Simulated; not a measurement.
**KV3Se2O12: field gradients at two levels of theory**

Cell: a measured structure from the Crystallography Open Database (COD), ions relaxed with PBE at fixed cell.

Space group P6_3 (No. 173); a = 7.1210, c = 11.4000 Å, γ = 120.00°.

| site | Wyckoff | site symmetry | x | y | z |
| --- | --- | --- | --- | --- | --- |
| K | 2b | 3.. | 0.3333 | 0.6667 | 0.9405 |
| V | 6c | 1 | 0.7877 | 0.1216 | 0.7843 |
| Se9 | 2b | 3.. | 0.3333 | 0.6667 | 0.5136 |
| Se11 | 2a | 3.. | 0.0000 | 0.0000 | 0.0600 |
| O13 | 6c | 1 | 0.8029 | 0.2169 | 0.9491 |
| O19 | 6c | 1 | 0.8804 | 0.1346 | 0.6254 |
| O25 | 6c | 1 | 0.7458 | 0.8756 | 0.8174 |
| O31 | 6c | 1 | 0.5405 | 0.0796 | 0.7582 |

One atom of each set is listed.

First run. Computed with an electronic-structure code: DFT, PBE, plane waves and PAW, scalar-relativistic, 420 eV cutoff, Γ-centred 4×4×2 k-points, Fermi–Dirac smearing 0.02 eV.

```json
{"site": "K", "V_zz (10²¹ V/m²)": "0.40", "η": "0.00"}
{"site": "V", "V_zz (10²¹ V/m²)": "-5.98", "η": "0.63"}
{"site": "Se9", "V_zz (10²¹ V/m²)": "-35.5", "η": "0.00"}
{"site": "Se11", "V_zz (10²¹ V/m²)": "-35.5", "η": "0.00"}
{"site": "O13", "V_zz (10²¹ V/m²)": "13.46", "η": "0.24"}
{"site": "O19", "V_zz (10²¹ V/m²)": "13.34", "η": "0.30"}
{"site": "O25", "V_zz (10²¹ V/m²)": "-4.03", "η": "0.82"}
{"site": "O31", "V_zz (10²¹ V/m²)": "-3.89", "η": "0.68"}
```

Second run. The same atoms and settings, except that the functional is r2SCAN and the cutoff is 500 eV.

Question: Given the first result, estimate the second.

Answer: 

```
site   V_zz     η  change of V_zz
   K   0.37  0.00           -0.03
   V  -5.73  0.63           +0.25
 Se9  -37.4  0.00           -1.92
Se11  -37.7  0.00           -2.28
 O13  14.21  0.23           +0.75
 O19  14.10  0.30           +0.76
 O25  -4.25  0.67           -0.22
 O31  -4.09  0.55           -0.20
```

The largest change of V_zz is on Se11, from -35.5 to -37.7. In per cent, |V_zz| changes by -4 on V, +5 to +6 on Se, +5 to +6 on O (all sites that start above 0.5).

For the second run: The largest force is 0.7 eV/Å, so the atoms aren't at the calculated equilibrium and relaxing them would move these values.

Time and hardware: of two timed runs behind this (inputs of 36 atoms), the shorter took 4.4 min of wall time and the longer 7.8 min, on one thread of Arm Neoverse V1. Launch command: `dft run input.yaml --threads 1 --pin off --max-ram 3072MiB --backend cpu --events-out ev --progress --plain --runs-dir out`. The hosts were shared, and the program was a development build.
